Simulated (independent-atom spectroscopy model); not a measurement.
# Ion backscattering of In₂S₃

Material: In₂S₃, density 4.956 g/cm³ (from a cell in the Crystallography Open Database). Calculated for a thin film: kinematic factor at the mean atomic weight, Rutherford cross section in the laboratory frame with L'Ecuyer screening, area = atoms × cross section. Energy loss, isotope splitting and nuclear resonances are left out, resolution is ideal, and atoms about as light as the ion give no peak.

Conditions: 2 MeV ⁴He ions, scattering angle 170°.

| energy (keV) | assignment | relative intensity | kinematic factor | cross section (b/sr) |
| --- | --- | --- | --- | --- |
| 1215 | S | 15.7 | 0.6076 | 0.326 |
| 1741 | In | 100.0 | 0.8707 | 3.12 |

Q: How do the shares of the listed intensity compare with the atomic fractions?

A: In: 86.5 % of the intensity, 40.0 % of the atoms; S: 13.5 % of the intensity, 60.0 % of the atoms. The Rutherford cross section grows roughly as Z².
